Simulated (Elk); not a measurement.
Runs of Elk 11.2.3 (patched build) on KBr. It takes space group Fm-3m (No. 225, cubic). Conventional cell: a = 6.600 Å, b = 6.600 Å, c = 6.600 Å, α = 90.00°, β = 90.00°, γ = 90.00°. Around Br (site symmetry m-3m) lie 6 K at 3.30 Å. K (site symmetry m-3m) is surrounded by 6 Br at 3.30 Å. 

| task | level | potentials or basis | band path | tasks | muffin-tin radii | gmaxvr | lmaxapw | rgkmax | gap on the mesh (eV) |
| --- | --- | --- | --- | --- | --- | --- | --- | --- | --- |
| band structure | TB-mBJ | APW+lo | G-X-W-K-G-L-U-W-L-K | [0, 21] | Br 2.4, K 2.4 bohr | 14 | 9 | 8 | 6.96 |
| band structure | LDA | APW+lo | G-X-W-K-G-L-U-W-L-K | [0, 21] | Br 2.4, K 2.4 bohr | 14 | 9 | 8 | (a) |
| single point | PBEsol | APW+lo converged | - | [0, 33, 43, 53] | Br 2.4, K 2.4 bohr | 20 | 10 | 10 | 4.28 |
| band structure | TB-mBJ | APW+lo | G-X-W-K-G-L-U-W-L-K | [0, 21] | K 2.4, Br 2.4 bohr | 14 | 9 | 8 | 6.96 |
| single point | PBE | APW+lo converged | - | [0, 33, 43, 53] | Br 2.4, K 2.4 bohr | 20 | 10 | 10 | 4.44 |

Alike in all rows: no spin polarisation; cell as given; k mesh 7 × 7 × 7; smearing fermi-dirac 0.05 eV.

Task: Fill in the values left out.

Result: (a) 4.04.

Caveats: this is a model potential without an energy functional, so only levels have meaning (some runs); an odd mesh through Γ misses points on the zone boundary, where band edges often lie (some runs).

A k mesh can miss the band edges, and the runs leave out spin-orbit coupling on Br.

Not every run made on this cell is shown here.

Wall-clock times with 2 atoms in the input: LDA band structure, 13 s on 2 threads; TB-mBJ band structure (2 runs), 19 to 68 s each on 2 to 4 threads; PBEsol single point, 55 s on 4 threads; PBE single point, 1.7 min on 4 threads. They ran on various AMD EPYC and Arm Neoverse processors. Launch command of the longest: `OMP_NUM_THREADS=4 elk`. Each time covers all that its run computed. The hosts were shared, so the times are rough.
